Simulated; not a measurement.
Crystal: Ba2TiO4.

```
CELL_PARAMETERS angstrom
3.98205 0.00000 0.00000
0.00000 3.98205 0.00000
0.00000 0.00000 8.78815
ATOMIC_POSITIONS crystal
Ba 0.00000 0.00000 0.27443
Ba 0.00000 0.00000 0.72557
Ti 0.50000 0.50000 0.50000
O 0.50000 0.00000 0.50000
O 0.50000 0.50000 0.27338
O 0.50000 0.50000 0.72662
O 0.00000 0.50000 0.50000
```

The cell comes from a database or a generator and needn't be the stable form of this composition.

| Quantity | Value |
| --- | --- |
| Program | unnamed code |
| Task | single point |
| Functional | PBE |
| Potentials or basis | built-in PAW |
| Cutoff | 420 eV (not typed: the program's choice for these potentials) |
| k mesh | 7 × 7 × 3 |
| Occupations | fermi-dirac, width 0.05 eV |
| Spin | no spin polarisation |

On this cell: pressure -1.3 GPa; largest force 0.223 eV/Å; band gap on the k mesh 1.94 eV, indirect (least direct gap 2.01 eV).

The same run follows on a disturbed copy (atoms moved at random, drawn with an rms of 0.05 Å):

```xyz
7
Lattice="3.9821 0.0000 0.0000 0.0000 3.9821 0.0000 0.0000 0.0000 8.7882" Properties=species:S:1:pos:R:3 pbc="T T T"
Ba   -0.0361    0.0181    2.4410
Ba    0.0517   -0.0294    6.4117
Ti    1.9994    1.9907    4.4275
O     2.0184    0.0341    4.3699
O     2.0145    2.0213    2.4223
O     1.9673    2.0004    6.3716
O    -0.0236    1.9836    4.4091
```

**Question.** What changes?

**Answer.** The energy moves by +6.1 meV/atom; pressure -0.8 GPa; largest force 0.779 eV/Å; band gap on the k mesh 1.94 eV, indirect (least direct gap 2.01 eV).

Forces in eV/Å, atoms in the order of the input:
```
Ba   0.083 -0.017  0.132
Ba  -0.116  0.088 -0.462
Ti   0.058 -0.071 -0.774
O   -0.237 -0.271  0.434
O   -0.154  0.009  0.060
O    0.007  0.085  0.382
O    0.359  0.179  0.227
```

Stress tensor (GPa, compression positive):
```
-1.18 -0.02 -0.10
-0.02 -1.24  0.45
-0.10  0.45  0.02
```

Caveats: odd divisions of the mesh miss points on the zone boundary, where band edges often lie, so the gap on the mesh can be too wide; spin-orbit coupling is left out, which moves the levels of the heavy elements.

A k mesh can miss the band edges.

Time and hardware: of two timed runs behind this (PBE single point; inputs of 7 atoms), the shorter took 1.2 s of wall time and the longer 5.6 s, on 4 threads of Intel Xeon Platinum 8488C (Sapphire Rapids). Launch command: `dft run input.yaml --threads 4 --pin off --max-ram 10240MiB --backend cpu --events-out ev --progress --plain --runs-dir out`. The hosts were shared, and the program was a development build.
